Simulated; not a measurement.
Computed with DFT PBE, scalar-relativistic, plane waves, PAW. Settings: cutoff 420 eV, Γ-centred meshes spaced at most about 0.3 Å⁻¹, and about 0.25 Å⁻¹ or finer for metals (2π included), Gaussian smearing. No spin polarisation in the final relaxations.

Temperature and zero-point effects are left out. Lower structures may exist.

Question: Which of these relaxed structures of ZnSn2N2 is the lowest in energy?
A. Space group C2 (No. 5), monoclinic, a = 4.742 Å, b = 4.852 Å, c = 7.671 Å, β = 97.6°. Around Zn lie 4 N at 2.04–2.08 Å; Sn is surrounded by 2 N at 2.13–2.14 Å; around N lie 2 Zn at 2.04–2.08 Å and 2 Sn at 2.13–2.14 Å.
B. Space group Pm (No. 6), monoclinic, a = 5.323 Å, b = 6.730 Å, c = 5.770 Å, β = 115.3°. Around Zn on its first site lie 3 N at 2.11–2.19 Å and 1 Sn at 2.66 Å; around Zn on its second site lie 1 N at 1.93 Å and 1 Sn at 2.69 Å; Sn on a site of symmetry m has 3 N at 2.15 Å and 1 Zn at 2.66 Å; N on a site of symmetry m has 1 Zn at 2.11 Å and 3 Sn at 2.15–2.19 Å; 4 more sites not described.
C. Space group P-4m2 (No. 115), tetragonal, a = 3.350 Å, c = 8.084 Å. Zn has 4 N at 2.04 Å; Sn has 2 N at 2.12 Å; around N lie 2 Zn at 2.04 Å and 2 Sn at 2.12 Å.
D. Space group R-3m (No. 166), trigonal, a = 5.467 Å, c = 13.608 Å. Zn is surrounded by 2 Sn at 2.74 Å; Sn is surrounded by 1 Zn at 2.74 Å; around N lies 1 N at 1.12 Å.

Answer: A. It has space group C2 (No. 5); the next, C, with space group P-4m2 (No. 115), lies 30 meV/atom higher. Counting N atoms around Sn and Zn (those within 1.25 times the shortest such distance or 1.15 times the sum of covalent radii), the lowest and the next both have Zn 4, Sn 2. Even the lowest lies +0.25 eV/atom against the elements.

The P-4m2 cell at 18.1 Å³/atom was relaxed from a Materials Project cell. Cells relaxed within their symmetry can be saddle points. The C2 cell of ZnSn2N2 came from shaking the P-4m2 one. Some structure types and database cells were kept out of the candidates from the start, so a known form may be missing.

Cost: 4 of the runs behind this (PBE cell relaxation; inputs of 5 to 10 atoms) took 85 s to 6.1 min of wall time each, on one thread of Intel Xeon 6975P-C (Granite Rapids). Launch command: `dft run input.yaml --threads 1 --pin off --max-ram 2560MiB --backend cpu --events-out ev --progress --plain --runs-dir out`. The hosts were shared with other jobs. The program was a development build.
